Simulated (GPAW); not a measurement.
Crystal: MgSi.

```
Si Mg
1.0
     2.90839    0.00000    0.00000
     0.00000    2.90839    0.00000
     0.00000    0.00000    4.10343
Si Mg
1 1
Direct
  0.50000 0.50000 0.50000
  0.00000 0.00000 0.00000
```

The cell comes from a database or a generator and needn't be the stable form of this composition.

```yaml
Program: GPAW 26.7.0
Task: relaxation of cell and atoms
Functional: PBEsol
Dispersion: D4
Potentials_or_basis: PAW data sets generated in the run's folder for this functional
Cutoff: 800 eV
Basis: pw
k_mesh: 8 × 8 × 6
Occupations: fermi-dirac, width 0.05 eV
Spin: no spin polarisation
```

At the start: pressure -3.0 GPa; volume 17.35 Å³/atom.

**Question.** Where does the relaxation end?

**Answer.** Over 4 steps the energy falls by 9.9 meV/atom and the volume is 16.61 Å³/atom (-4.3 %); space group P4/mmm (No. 123, to 0.05 Å).

The path:
```csv
step,energy change (eV),largest force (eV/Å),pressure (GPa),volume (Å³)
1,0.0000,0.0000,-3.00,34.71
2,-0.0057,0.0000,-2.56,34.47
3,-0.0196,0.0000,0.29,33.12
4,-0.0197,0.0000,0.06,33.22
```

Final structure:
```xyz
2
Lattice="2.8841 0.0000 0.0000 0.0000 2.8841 0.0000 0.0000 0.0000 3.9940" Properties=species:S:1:pos:R:3 pbc="T T T"
Si    1.4421    1.4421    1.9970
Mg    0.0000    0.0000    0.0000
```

Caveat: the real-space grid changes only in steps as the cell moves; pairwise dispersion overbinds metals, which lowers pressure and volume.

The PBEsol+D4 cell relaxation behind this (2 atoms in its input) took 59 s of wall time on one thread of Arm Neoverse V2. The host was shared with other jobs.
